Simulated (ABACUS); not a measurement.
MgZnO2, 4 atoms in the cell. The structure is trigonal, space group R-3m (No. 166). The conventional cell has a = 3.044 Å, b = 3.044 Å, c = 14.839 Å, α = 90.00°, β = 90.00°, γ = 120.00°. Zn (site symmetry -3m) is surrounded by 6 O at 2.17 Å. Mg (site symmetry -3m) is surrounded by 6 O at 2.12 Å. Around O (site symmetry 3m) lie 3 Mg at 2.12 Å and 3 Zn at 2.17 Å. The cell comes from a database or a generator and needn't be the stable form of this composition.

```yaml
Program: ABACUS 3.10.1
Task: band structure
Functional: LDA
Potentials_or_basis: GBRV ultrasoft 1.5 LDA
Cutoff: 544 eV
Density_cutoff: 4354 eV
Basis: plane waves
Occupations: fermi-dirac, width 0.05 eV
Spin: no spin polarisation
Radial_cutoff_of_the_potentials_pseudo_rcut: 10 bohr
Threshold_of_the_eigensolver: 1e-07 Ry
Density: read from an earlier self-consistent run
Path: G-L-B1, B-Z-G-X, Q-F-P1-Z, L-P
Points_for_each_segment_of_the_path: 10
SCF_threshold_on_the_density: 1e-08
Max_SCF_steps: 100
Eigensolver: dav
Mixing: broyden
Mixing_share: 0.7
Symmetry_key: -1
Bands: 32
```

Potentials or basis: GBRV ultrasoft 1.5 LDA, plane waves.

Run with:

```bash
$ OMP_NUM_THREADS=1 mpirun -np 4 abacus > log
```

Hardware: 4 MPI ranks on Intel(R) Xeon(R) Platinum 8375C CPU @ 2.90GHz (Ice Lake), with other jobs on the host.

Problem. Estimate the wall time of this run.

Solution. Run time: 25 s on 4 MPI ranks on Intel(R) Xeon(R) Platinum 8375C CPU @ 2.90GHz (Ice Lake), with other jobs on the host, peak memory 0.72 GiB a rank. Counts: scf iterations 1, k points 94, bands 32, ranks 4.
